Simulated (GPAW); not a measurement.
# SrHg (Pm-3m) in GPAW: convergence with smearing function

Aim: find how far smearing function must go before the results for SrHg settle, at PBE. This setting moves, with any that are tied to it; all else stays.

Everything below comes from runs of GPAW 26.7.0. Logs are shortened: lines on timing, memory, paths and dates and some standing lists are left out, and cuts for length are marked. The log counts tension as positive stress, the text compression.

## Step 1: Starting point

The structure is cubic, space group Pm-3m (No. 221). The conventional cell has a = 3.955 Å, b = 3.955 Å, c = 3.955 Å, α = 90.00°, β = 90.00°, γ = 90.00°. Hg (site symmetry m-3m) is surrounded by 8 Sr at 3.43 Å. Sr (site symmetry m-3m) is surrounded by 8 Hg at 3.43 Å.

## Step 2: With smearing function fermi-dirac

Input file run.py:

```python
from ase.dft.bandgap import bandgap
from ase.io import read, write
from ase.units import GPa
from gpaw import GPAW, PW

atoms = read('POSCAR')

calc = GPAW(mode=PW(600),
            xc='PBE',
            kpts={'size': (7, 7, 7), 'gamma': True},
            occupations={'name': 'fermi-dirac', 'width': 0.1},
            nbands=20,
            convergence={'density': 1e-05, 'energy': 1e-05},
            maxiter=100,
            txt='gpaw.txt')
atoms.calc = calc
energy = atoms.get_potential_energy()
forces = atoms.get_forces()
stress = atoms.get_stress()
calc.write('gs.gpw')
write('result.traj', atoms)
print(f'Energy: {energy:.6f} eV')
print('Forces (eV/A):')
print(forces.round(4))
print('Stress (GPa):', (stress / GPa).round(3))
print('Fermi level:', round(calc.get_fermi_level(), 4), 'eV')
print(f'Gap: {bandgap(calc)[0]:.4f} eV, direct: {bandgap(calc, direct=True)[0]:.4f} eV')
```

Input file POSCAR:

```
SrHg
1.0
    3.9550000000      0.0000000000      0.0000000000
    0.0000000000      3.9550000000      0.0000000000
    0.0000000000      0.0000000000      3.9550000000
Hg Sr
1 1
Direct
    0.0000000000      0.0000000000      0.0000000000
    0.5000000000      0.5000000000      0.5000000000
```

Potentials or basis: GPAW PAW data sets (gpaw-data 1.2.1), pw.

The run is started by

```sh
$ OMP_NUM_THREADS=1 python run.py
```

Wall time 14 s (1 thread of Arm Neoverse V2, shared host); peak memory 0.16 GiB.

The run converged. Its results:

```yaml
Free_energy: -3.6567 eV
Pressure: 2.0 GPa
Band_gap_on_the_k_mesh: none (metal or under the smearing width)
```

## Step 3: With smearing function gaussian

Edit run.py of step 2 so:

```diff
@@ -10,3 +10,3 @@
             kpts={'size': (7, 7, 7), 'gamma': True},
-            occupations={'name': 'fermi-dirac', 'width': 0.1},
+            occupations={'name': 'methfessel-paxton', 'order': 0, 'width': 0.1},
             nbands=20,
```

POSCAR is that of step 2.

Potentials or basis: GPAW PAW data sets (gpaw-data 1.2.1), pw.

The run is started by

```sh
$ OMP_NUM_THREADS=1 python run.py
```

It took 14 s on 1 thread of Arm Neoverse V2, shared host; peak memory 0.16 GiB.

The run converged. Its results:

```yaml
Free_energy: -3.6360 eV
Pressure: 2.0 GPa
Band_gap_on_the_k_mesh: none (metal or under the smearing width)
```

## Step 4: With smearing function marzari-vanderbilt

Edit run.py of step 3 so:

```diff
@@ -10,3 +10,3 @@
             kpts={'size': (7, 7, 7), 'gamma': True},
-            occupations={'name': 'methfessel-paxton', 'order': 0, 'width': 0.1},
+            occupations={'name': 'marzari-vanderbilt', 'width': 0.1},
             nbands=20,
```

POSCAR is that of step 3.

The run is started by

```sh
$ OMP_NUM_THREADS=1 python run.py
```

It took 14 s on 1 thread of Arm Neoverse V2, shared host; peak memory 0.16 GiB.

Results (log left out):

```yaml
Free_energy: -3.6325 eV
Pressure: 2.0 GPa
Band_gap_on_the_k_mesh: none (metal or under the smearing width)
```

## Step 5: With smearing function methfessel-paxton

Edit run.py of step 4 so:

```diff
@@ -10,3 +10,3 @@
             kpts={'size': (7, 7, 7), 'gamma': True},
-            occupations={'name': 'marzari-vanderbilt', 'width': 0.1},
+            occupations={'name': 'methfessel-paxton', 'width': 0.1, 'order': 1},
             nbands=20,
```

POSCAR is that of step 4.

The run is started by

```sh
$ OMP_NUM_THREADS=1 python run.py
```

It took 14 s on 1 thread of Arm Neoverse V2, shared host; peak memory 0.16 GiB.

Results (log left out):

* Free energy: -3.6323 eV
* Pressure: 2.0 GPa
* Band gap on the k mesh: none (metal or under the smearing width)

## Step 6: With smearing function tetrahedron-method

Edit run.py of step 5 so:

```diff
@@ -10,3 +10,3 @@
             kpts={'size': (7, 7, 7), 'gamma': True},
-            occupations={'name': 'methfessel-paxton', 'width': 0.1, 'order': 1},
+            occupations={'name': 'tetrahedron-method'},
             nbands=20,
```

POSCAR is that of step 5.

Potentials or basis: GPAW PAW data sets (gpaw-data 1.2.1), pw.

The run is started by

```sh
$ OMP_NUM_THREADS=1 python run.py
```

Run time: 13 s. Hardware: 1 thread of Arm Neoverse V2, shared host; peak memory 0.16 GiB.

The run converged. Its results:

```
Free energy            : -3.5533 eV
Pressure               : 2.0 GPa
Band gap on the k mesh : none (metal or under the smearing width)
```

## Step 7: With smearing function improved-tetrahedron-method

Edit run.py of step 6 so:

```diff
@@ -10,3 +10,3 @@
             kpts={'size': (7, 7, 7), 'gamma': True},
-            occupations={'name': 'tetrahedron-method'},
+            occupations={'name': 'improved-tetrahedron-method'},
             nbands=20,
```

POSCAR is that of step 6.

Potentials or basis: GPAW PAW data sets (gpaw-data 1.2.1), pw.

The run is started by

```sh
$ OMP_NUM_THREADS=1 python run.py
```

gpaw.txt:

```text
__  _  _
 | _ |_)|_||  |
 |__||  | ||/\| - 26.7.0

Input parameters:
  mode=PW(ecut=600.0),
  convergence={'density': 1e-05, 'energy': 1e-05},
  kpts=MonkhorstPack(size=(7, 7, 7), gamma=True),
  maxiter=100,
  nbands=20,
  occupations=Occupations(name='improved-tetrahedron-method'),
  xc=XC(name='PBE')

Diagonalizing LCAO Hamiltonian
Converting LCAO to pw mode
   .---------.
  /|         |
 * |         |
 | |   Sr    |
 | |         |
 | .---------.
 |/         /
 Hg--------*

Atoms  # Å, Bohr magnetons
|   | symbol |        x |        y |        z |    initial magnetic moments |
|---|--------|----------|----------|----------|-----------------------------|
| 0 |     Hg | 0.000000 | 0.000000 | 0.000000 | ( 0.0000,  0.0000,  0.0000) |
| 1 |     Sr | 1.977500 | 1.977500 | 1.977500 | ( 0.0000,  0.0000,  0.0000) |

Unit cell  # Å
| periodic |        x |        y |        z |  lengths |    angles |
|----------|----------|----------|----------|----------|-----------|
|      yes | 3.955000 | 0.000000 | 0.000000 | 3.955000 | 90.000000 |
|      yes | 0.000000 | 3.955000 | 0.000000 | 3.955000 | 90.000000 |
|      yes | 0.000000 | 0.000000 | 3.955000 | 3.955000 | 90.000000 |

Number of symmetries: 48
Symmetry operations  # r_c * U_cc + t_c -> r_c
|    | kind |            matrix            |
|----|------|------------------------------|
|  0 |  E   |  1, 0, 0,  0, 1, 0,  0, 0, 1 |
|  1 |  σ   |  1, 0, 0,  0, 1, 0,  0, 0,-1 |
|  2 |  σ   |  1, 0, 0,  0, 0, 1,  0, 1, 0 |
|  3 |  C4  |  1, 0, 0,  0, 0, 1,  0,-1, 0 |
|  4 |  C4  |  1, 0, 0,  0, 0,-1,  0, 1, 0 |
|  5 |  σ   |  1, 0, 0,  0, 0,-1,  0,-1, 0 |
|  6 |  σ   |  1, 0, 0,  0,-1, 0,  0, 0, 1 |
|  7 |  C2  |  1, 0, 0,  0,-1, 0,  0, 0,-1 |
|  8 |  σ   |  0, 1, 0,  1, 0, 0,  0, 0, 1 |
|  9 |  C2  |  0, 1, 0,  1, 0, 0,  0, 0,-1 |
| 10 |  C3  |  0, 1, 0,  0, 0, 1,  1, 0, 0 |
| 11 |  S6  |  0, 1, 0,  0, 0, 1, -1, 0, 0 |
| 12 |  S6  |  0, 1, 0,  0, 0,-1,  1, 0, 0 |
| 13 |  C3  |  0, 1, 0,  0, 0,-1, -1, 0, 0 |
| 14 |  C4  |  0, 1, 0, -1, 0, 0,  0, 0, 1 |
| 15 |  S4  |  0, 1, 0, -1, 0, 0,  0, 0,-1 |
| 16 |  C3  |  0, 0, 1,  1, 0, 0,  0, 1, 0 |
| 17 |  S6  |  0, 0, 1,  1, 0, 0,  0,-1, 0 |
| 18 |  σ   |  0, 0, 1,  0, 1, 0,  1, 0, 0 |
| 19 |  C4  |  0, 0, 1,  0, 1, 0, -1, 0, 0 |
| 20 |  C2  |  0, 0, 1,  0,-1, 0,  1, 0, 0 |
| 21 |  S4  |  0, 0, 1,  0,-1, 0, -1, 0, 0 |
| 22 |  S6  |  0, 0, 1, -1, 0, 0,  0, 1, 0 |
| 23 |  C3  |  0, 0, 1, -1, 0, 0,  0,-1, 0 |
| 24 |  S6  |  0, 0,-1,  1, 0, 0,  0, 1, 0 |
| 25 |  C3  |  0, 0,-1,  1, 0, 0,  0,-1, 0 |
| 26 |  C4  |  0, 0,-1,  0, 1, 0,  1, 0, 0 |
| 27 |  σ   |  0, 0,-1,  0, 1, 0, -1, 0, 0 |
| 28 |  S4  |  0, 0,-1,  0,-1, 0,  1, 0, 0 |
| 29 |  C2  |  0, 0,-1,  0,-1, 0, -1, 0, 0 |
| 30 |  C3  |  0, 0,-1, -1, 0, 0,  0, 1, 0 |
| 31 |  S6  |  0, 0,-1, -1, 0, 0,  0,-1, 0 |
| 32 |  C4  |  0,-1, 0,  1, 0, 0,  0, 0, 1 |
| 33 |  S4  |  0,-1, 0,  1, 0, 0,  0, 0,-1 |
[... 105 lines left out ...]
    |   4p |  6.000 |     -22.826 |    1.291 |
    |    p |        |       4.386 |    1.291 |
    |    d |        |       0.000 |    1.254 |

    Using partial waves for Sr as LCAO basis

Reference energy: -619652.548735  # eV

eigensolver:
  PPCG
  Converge bands: occupied
  niter=2

density mixing:
  MSR1-Mixer
  Pratt-step length: 0.05
  Maximum mixing coefficient: 0.75
  Old densities: 10
  SVD Regularization: 0.005
  Good broyden scale: 1.0
  Trust region scale: 1.0
  Backstep threshold: 4.0
  History deletion threshold: 6.0
  Fourier metric: weight=20.0, sigma=0.015

occupation numbers:
  TetrahedronMethod(rcell=[[0.2528445006321112, 0.0, 0.0], [0.0, 0.2528445006321112, 0.0], [0.0, 0.0, 0.2528445006321112]], size=[7, 7, 7], bz2ibzmap=[19, 18, 17, 16, 17, 18, 19, 18, 15, 14, 13, 14, 15, 18, 17, 14, 12, 11, 12, 14, 17, 16, 13, 11, 10, 11, 13, 16, 17, 14, 12, 11, 12, 14, 17, 18, 15, 14, 13, 14, 15, 18, 19, 18, 17, 16, 17, 18, 19, 18, 15, 14, 13, 14, 15, 18, 15, 9, 8, 7, 8, 9, 15, 14, 8, 6, 5, 6, 8, 14, 13, 7, 5, 4, 5, 7, 13, 14, 8, 6, 5, 6, 8, 14, 15, 9, 8, 7, 8, 9, 15, 18, 15, 14, 13, 14, 15, 18, 17, 14, 12, 11, 12, 14, 17, 14, 8, 6, 5, 6, 8, 14, 12, 6, 3, 2, 3, 6, 12, 11, 5, 2, 1, 2, 5, 11, 12, 6, 3, 2, 3, 6, 12, 14, 8, 6, 5, 6, 8, 14, 17, 14, 12, 11, 12, 14, 17, 16, 13, 11, 10, 11, 13, 16, 13, 7, 5, 4, 5, 7, 13, 11, 5, 2, 1, 2, 5, 11, 10, 4, 1, 0, 1, 4, 10, 11, 5, 2, 1, 2, 5, 11, 13, 7, 5, 4, 5, 7, 13, 16, 13, 11, 10, 11, 13, 16, 17, 14, 12, 11, 12, 14, 17, 14, 8, 6, 5, 6, 8, 14, 12, 6, 3, 2, 3, 6, 12, 11, 5, 2, 1, 2, 5, 11, 12, 6, 3, 2, 3, 6, 12, 14, 8, 6, 5, 6, 8, 14, 17, 14, 12, 11, 12, 14, 17, 18, 15, 14, 13, 14, 15, 18, 15, 9, 8, 7, 8, 9, 15, 14, 8, 6, 5, 6, 8, 14, 13, 7, 5, 4, 5, 7, 13, 14, 8, 6, 5, 6, 8, 14, 15, 9, 8, 7, 8, 9, 15, 18, 15, 14, 13, 14, 15, 18, 19, 18, 17, 16, 17, 18, 19, 18, 15, 14, 13, 14, 15, 18, 17, 14, 12, 11, 12, 14, 17, 16, 13, 11, 10, 11, 13, 16, 17, 14, 12, 11, 12, 14, 17, 18, 15, 14, 13, 14, 15, 18, 19, 18, 17, 16, 17, 18, 19], parallel_layout=<1x1x1>)

poisson solver:
  ecut: 4800.0  # eV

xc functional:
  name: PBE with 2 nearest neighbor stencil

convergence criteria:
- Maximum integral of absolute [dens]ity change: 1e-05 electrons / valence electron
- Maximum [total energy] change in last 3 cyles: 1e-05 eV / valence electron
- Maximum integral of absolute [eigenst]ate change: 4e-08 eV^2 / valence electron
maximum number of iterations: 100

SCF iterations
|iter     | |      energy | eigst |  dens |
|---------|-|-------------|-------|-------|
|iter:   1| |   -3.845080 | +0.14 |       |
|iter:   2| |   -3.803674 | -1.86 | -1.44 |
|iter:   3| |   -3.624971 | -1.89 | -1.48 |
|iter:   4| |   -3.630902 | -2.90 | -1.99 |
|iter:   5| |   -3.640573 | -3.03 | -2.23 |
|iter:   6| |   -3.641887 | -3.84 | -2.86 |
|iter:   7| |   -3.641958 | -5.06 | -3.71 |
|iter:   8| |   -3.641975c| -5.30 | -3.95 |
|iter:   9| |   -3.641975c| -7.55c| -4.92 |
|iter:  10| |   -3.641976c| -8.10c| -5.35c|

Converged in 10 steps
Energy contributions relative to reference atoms: (reference = -619652.548735)

Energy contributions:
  Kinetic:          14.754062
  Coulomb:          -8.597400
  Zero:             -2.233051
  External:          0.000000
  Xc:               -7.565587
  Entropy:           0.000000
  Spinorbit:         0.000000
  ----------------------------
  Free energy:      -3.641976
  Extrapolated:     -3.641976

dipole moment: (-13.904856, -13.904856, -13.904856)  # |e|*Ang

Fermi level: 6.237
Eigenvalues  # (at kpt = [0.000, 0.000, 0.000])
| band index |      eig [eV] | occ [0-2] |
|------------|---------------|-----------|
|          0 |       -57.567 |     2.000 |
|        ... |               |           |
|          5 |       -11.469 |     2.000 |
|          6 |       -11.469 |     2.000 |
|          7 |        -1.225 |     2.000 |
|          8 |        -1.225 |     2.000 |
|          9 |        -0.890 |     2.000 |
|         10 |        -0.890 |     2.000 |
|         11 |        -0.890 |     2.000 |
|         12 |        -0.485 |     2.000 |
|         13 |         7.879 |     0.000 |
|         14 |         7.879 |     0.000 |
|         15 |        10.378 |     0.000 |
|         16 |        10.378 |     0.000 |
|         17 |        10.378 |     0.000 |
|         18 |        11.703 |     0.000 |
|         19 |        11.764 |     0.000 |

No gap
No difference between direct/indirect transitions

Forces  # eV/Ang
|        x |        y |        z |
|----------|----------|----------|
|  0.00000 |  0.00000 |  0.00000 |  # Hg   0
| -0.00000 | -0.00000 | -0.00000 |  # Sr   1

Stress tensor  # eV/Ang^3
|         x |         y |         z |
|-----------|-----------|-----------|
| -0.011694 |  0.000000 |  0.000000 |
|  0.000000 | -0.011694 |  0.000000 |
|  0.000000 |  0.000000 | -0.011694 |

# Writing to gs.gpw (mode='')
```

stdout:

```text
Energy: -3.641976 eV
Forces (eV/A):
[[ 0.  0.  0.]
 [-0. -0. -0.]]
Stress (GPa): [-1.874 -1.874 -1.874  0.     0.     0.   ]
Fermi level: 6.2372 eV
Gap: 0.0000 eV, direct: 0.0000 eV
```

Run time: 18 s. Hardware: 1 thread of Arm Neoverse V2, shared host; peak memory 0.16 GiB.

Results:

```yaml
Free_energy: -3.6420 eV
Pressure: 1.9 GPa
Band_gap_on_the_k_mesh: none (metal or under the smearing width)
```

## Step 8: Summary

| smearing function | energy less the tightest run, at zero smearing (meV/atom) | pressure (GPa) | SCF cycles | CPU time (s) | peak memory (GiB) |
| --- | --- | --- | --- | --- | --- |
| fermi-dirac | 4.77 | 1.99 | 10 | 14 | 0.16 |
| gaussian | 4.84 | 1.99 | 10 | 14 | 0.16 |
| marzari-vanderbilt | 4.74 | 1.99 | 10 | 14 | 0.16 |
| methfessel-paxton | 4.87 | 1.98 | 10 | 14 | 0.16 |
| tetrahedron-method | 44.32 | 1.97 | 10 | 13 | 0.16 |
| improved-tetrahedron-method | 0.00 | 1.87 | 10 | 18 | 0.16 |

Against the tightest run, the pressure stays within 0.1 GPa from tetrahedron-method on. Not settled before the last step: the energy (to 1 meV/atom). Narrower smearing needs a denser k mesh, so at a fixed mesh the narrowest width isn't the most accurate. The tightest run that finished is the yardstick and may itself not be fully converged.
